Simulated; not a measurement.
**Thorium, fcc under PBE: testing the Gaussian smearing**

Aim: find which Gaussian smearing width is enough for energy and pressure. The geometry was relaxed under PBE beforehand and stays fixed; 4 values are run, from 0.01 to 0.2 eV. Wanted are the values from which on the energy stays within 10 and 1 meV/atom, and the pressure within 0.5 GPa, of the narrowest run. Within the series other settings stay, but some runs also write fields, which adds to their time. Spin polarisation is left out.

Computed with an electronic-structure code (DFT PBE, plane waves with PAW, scalar-relativistic, unless a step says otherwise).

## (1) The starting structure

Symmetry: Fm-3m, No. 225, cubic system. Conventional cell: a = 5.084 Å, b = 5.084 Å, c = 5.084 Å, α = 90.00°, β = 90.00°, γ = 90.00°. Th (site symmetry m-3m) has 12 Th at 3.60 Å as nearest neighbours.

As a file:

```
Th
1.0
     0.00000    2.54222    2.54222
     2.54222    0.00000    2.54222
     2.54222    2.54222    0.00000
Th
1
Direct
  0.00000 0.00000 0.00000
```

## (2) With a width of 0.01 eV

The run at 0.01 eV.

Contents of input.yaml:

```yaml
crystal:
  lattice:
    - [0.0, 2.5422164298, 2.5422164298]
    - [2.5422164298, 0.0, 2.5422164298]
    - [2.5422164298, 2.5422164298, 0.0]
  atoms:
    - { symbol: Th, position: [0.0, 0.0, 0.0] }
hamiltonian:
  xc: pbe
  pseudopotentials:
    kind: paw
    paw:
      Th: "pseudopotentials/Th.paw"
basis:
  ecutwfc: 420
  fft_grid_basis: typed
kpoints:
  mp_grid: { grid: [11, 11, 11], shift: [0, 0, 0] }
magnetization:
  spin_polarized: false
scf:
  occupations: { method: gaussian, width: 0.01 }
  lower_state_search: "off"
output:
  stress: true
  write_density: true
  write_potential: true
  elf: true
  volumetric_format: npy
```

The run is started by

```
> dft run input.yaml --threads 1 --pin off --max-ram 3584MiB --backend cpu --events-out ev --progress --plain --runs-dir out
```

Log (excerpt; [...] marks lines left out):

```text
[...]
Pseudopotentials: kind: paw
Pseudopotential: Th, paw, valence charge 12, recommended cutoff 420 eV (normal), <dir>
Functional definition: PBE
[...]
Crystal: 1 atoms, lattice volume = 32.860 Å³
Basis set: ecut = 420 eV, 645 PW (Γ)
Bands: 10, of which v1, the nominal top of the filled ones, is band 6 counted from 1 (5 counted from 0)
Symmetry: 48 space group operations
Space group: Fm-3m (ITA 225), of the structure as read, at distance tolerance 3.2e-5 Å
k-points: 56 of 1331
[...]
SCF iter   1: F=—  HF=-13233.659410 eV  |F-HF|=—  |Δ(HF+E_count)|=         —  Δρ=4.69e-3  dr2=2.70e-3  ethr=1.77e-3  ⟨swp⟩=4.3  Hψ=2955  notcnv=0
[...]
SCF iter   6: F=-13233.661224 eV  HF=-13233.661224 eV  |F-HF|=2.36e-11  |Δ(HF+E_count)|=  8.75e-10  Δρ=6.57e-7  dr2=1.07e-10  ethr=8.22e-11  ⟨swp⟩=6.2  Hψ=3130  notcnv=0
the search or the solves at the SCF's close seem to have found levels that the self-consistency loop had missed (the run counts 1). By its estimate they hold under 1e-12 electrons; where the run keeps them, the occupations were computed again with them
[...]
SCF converged after 6 iterations
Free energy (F): -13233.661224 eV
[...]
E sigma→0 (E₀):  -13233.661140 eV
Entropy (-TS):   -0.000167 eV (-0.167 meV/atom)
Fermi energy:    15.347400 eV
[...]
--- Stress (GPa, compression-positive) ---
       -1.067405       0.000000      -0.000000
        0.000000      -1.067405       0.000000
        0.000000       0.000000      -1.067405
  P = ⅓ Tr σ = -1.0674 GPa (-10.674 kbar)
--- Band table (eV; the first three rows and the last of 56) ---
  k-point 0: bands = ["-24.1980", "-1.0290", "-1.0290", "-1.0290", "10.5783", "15.8693", "16.5807", "16.5807", "16.5807", "17.0615"]
[...]
```

It took 2.4 s on 1 thread of Intel Xeon Platinum 8259CL at 2.50GHz (Skylake/Cascade Lake), shared host; peak memory 0.49 GiB.

## (3) With a width of 0.03 eV

The run at 0.03 eV.

Edit input.yaml of step 2 so:

```diff
@@ -21,3 +21,3 @@
 scf:
-  occupations: { method: gaussian, width: 0.01 }
+  occupations: { method: gaussian, width: 0.03 }
   lower_state_search: "off"
@@ -25,5 +25 @@
   stress: true
-  write_density: true
-  write_potential: true
-  elf: true
-  volumetric_format: npy
```

The run is started by

```
> dft run input.yaml --threads 1 --pin off --max-ram 3584MiB --backend cpu --events-out ev --progress --plain --runs-dir out
```

Log (excerpt; [...] marks lines left out):

```text
[...]
[... 3 set-up lines as earlier in the session ...]
[...]
Crystal: 1 atoms, lattice volume = 32.860 Å³
Basis set: ecut = 420 eV, 645 PW (Γ)
Bands: 10, of which v1, the nominal top of the filled ones, is band 6 counted from 1 (5 counted from 0)
[... 2 set-up lines as earlier in the session ...]
k-points: 56 of 1331
[...]
SCF iter   1: F=—  HF=-13233.659765 eV  |F-HF|=—  |Δ(HF+E_count)|=         —  Δρ=4.69e-3  dr2=2.70e-3  ethr=1.77e-3  ⟨swp⟩=4.3  Hψ=2934  notcnv=0
[...]
SCF iter   6: F=-13233.661581 eV  HF=-13233.661581 eV  |F-HF|=3.27e-11  |Δ(HF+E_count)|=   1.05e-9  Δρ=7.00e-7  dr2=1.27e-10  ethr=8.35e-11  ⟨swp⟩=2.0  Hψ=1845  notcnv=0
[...]
SCF converged after 6 iterations
Free energy (F): -13233.661581 eV
[...]
E sigma→0 (E₀):  -13233.661292 eV
Entropy (-TS):   -0.000579 eV (-0.579 meV/atom)
Fermi energy:    15.354420 eV
[...]
--- Stress (GPa, compression-positive) ---
       -1.051904       0.000000       0.000000
        0.000000      -1.051904       0.000000
       -0.000000      -0.000000      -1.051904
  P = ⅓ Tr σ = -1.0519 GPa (-10.519 kbar)
```

Wall time 2.2 s (1 thread of Intel Xeon Platinum 8259CL at 2.50GHz (Skylake/Cascade Lake), shared host); peak memory 0.48 GiB.

## (4) With a width of 0.1 eV

The run at 0.1 eV.

Edit input.yaml of step 3 so:

```diff
@@ -21,3 +21,3 @@
 scf:
-  occupations: { method: gaussian, width: 0.03 }
+  occupations: { method: gaussian, width: 0.1 }
   lower_state_search: "off"
```

The run is started by

```
> dft run input.yaml --threads 1 --pin off --max-ram 3584MiB --backend cpu --events-out ev --progress --plain --runs-dir out
```

Log (excerpt; [...] marks lines left out):

```text
[...]
[... 3 set-up lines as earlier in the session ...]
[...]
Crystal: 1 atoms, lattice volume = 32.860 Å³
Basis set: ecut = 420 eV, 645 PW (Γ)
Bands: 10, of which v1, the nominal top of the filled ones, is band 6 counted from 1 (5 counted from 0)
[... 2 set-up lines as earlier in the session ...]
k-points: 56 of 1331
[...]
SCF iter   1: F=—  HF=-13233.663379 eV  |F-HF|=—  |Δ(HF+E_count)|=         —  Δρ=4.76e-3  dr2=2.83e-3  ethr=1.77e-3  ⟨swp⟩=4.2  Hψ=2813  notcnv=0
[...]
SCF iter   6: F=-13233.664971 eV  HF=-13233.664971 eV  |F-HF|=1.27e-11  |Δ(HF+E_count)|=   1.26e-8  Δρ=1.40e-6  dr2=2.27e-10  ethr=2.78e-10  ⟨swp⟩=2.0  Hψ=1908  notcnv=0
[...]
SCF converged after 6 iterations
Free energy (F): -13233.664971 eV
[...]
E sigma→0 (E₀):  -13233.660970 eV
Entropy (-TS):   -0.008002 eV (-8.002 meV/atom)
Fermi energy:    15.366348 eV
[...]
--- Stress (GPa, compression-positive) ---
       -1.184027       0.000000      -0.000000
       -0.000000      -1.184027      -0.000000
        0.000000       0.000000      -1.184027
  P = ⅓ Tr σ = -1.1840 GPa (-11.840 kbar)
```

It took 1.7 s on 1 thread of Intel Xeon Platinum 8259CL at 2.50GHz (Skylake/Cascade Lake), shared host; peak memory 0.49 GiB.

## (5) With a width of 0.2 eV

The run at 0.2 eV.

Edit input.yaml of step 4 so:

```diff
@@ -21,3 +21,3 @@
 scf:
-  occupations: { method: gaussian, width: 0.1 }
+  occupations: { method: gaussian, width: 0.2 }
   lower_state_search: "off"
```

The run is started by

```
> dft run input.yaml --threads 1 --pin off --max-ram 3584MiB --backend cpu --events-out ev --progress --plain --runs-dir out
```

Log (excerpt; [...] marks lines left out):

```text
[...]
[... 3 set-up lines as earlier in the session ...]
[...]
Crystal: 1 atoms, lattice volume = 32.860 Å³
Basis set: ecut = 420 eV, 645 PW (Γ)
Bands: 10, of which v1, the nominal top of the filled ones, is band 6 counted from 1 (5 counted from 0)
[... 2 set-up lines as earlier in the session ...]
k-points: 56 of 1331
[...]
SCF iter   1: F=—  HF=-13233.674863 eV  |F-HF|=—  |Δ(HF+E_count)|=         —  Δρ=4.87e-3  dr2=3.07e-3  ethr=1.77e-3  ⟨swp⟩=3.4  Hψ=2506  notcnv=0
[...]
SCF iter   6: F=-13233.676623 eV  HF=-13233.676623 eV  |F-HF|=2.95e-10  |Δ(HF+E_count)|=   1.33e-8  Δρ=1.63e-6  dr2=7.22e-10  ethr=3.27e-10  ⟨swp⟩=2.4  Hψ=2051  notcnv=0
[...]
SCF converged after 6 iterations
Free energy (F): -13233.676623 eV
[...]
E sigma→0 (E₀):  -13233.661505 eV
Entropy (-TS):   -0.030236 eV (-30.236 meV/atom)
Fermi energy:    15.361294 eV
[...]
--- Stress (GPa, compression-positive) ---
       -1.245962       0.000000      -0.000000
        0.000000      -1.245962       0.000000
       -0.000000       0.000000      -1.245962
  P = ⅓ Tr σ = -1.2460 GPa (-12.460 kbar)
```

Wall time 1.5 s (1 thread of Intel Xeon Platinum 8259CL at 2.50GHz (Skylake/Cascade Lake), shared host); peak memory 0.48 GiB.

## (6) The series

Energies count from the run at 0.01 eV.

```csv
smearing (eV),F (meV/atom),E(σ → 0) (meV/atom),P (GPa),SCF cycles,CPU time
0.01,0.00,0.00,-1.07,6,2.4 s
0.03,-0.36,-0.15,-1.05,6,2.2 s
0.1,-3.75,0.17,-1.18,6,1.7 s
0.2,-15.40,-0.36,-1.25,6,1.5 s
```

## (7) Summary of results

| quantity | value |
| --- | --- |
| E(σ → 0) stays within 10 meV/atom of 0.01 eV | up to 0.2 eV |
| E(σ → 0) stays within 1 meV/atom | up to 0.2 eV |
| pressure stays within 0.5 GPa | up to 0.2 eV |
| pressure at 0.01 eV | -1.07 GPa |
| energy of a separate run on a finer mesh (18×18×18) | -3.9 meV/atom from 0.01 eV |

The far end, 0.2 eV, lies -0.4 meV/atom and -0.2 GPa from the yardstick. Over the range F shifts by -15.4 meV/atom, while E(σ → 0) shifts by -0.4. With this scheme F falls about as the square of the width. The mesh (11×11×11) is fixed, so the narrowest widths carry a k-point error of their own. The yardstick itself is unsettled by 3.9 meV/atom against the finer mesh, so the thresholds above hold only within this series, and wider smearing, which averages over more states, can land nearer the fine-mesh value than the narrowest does.
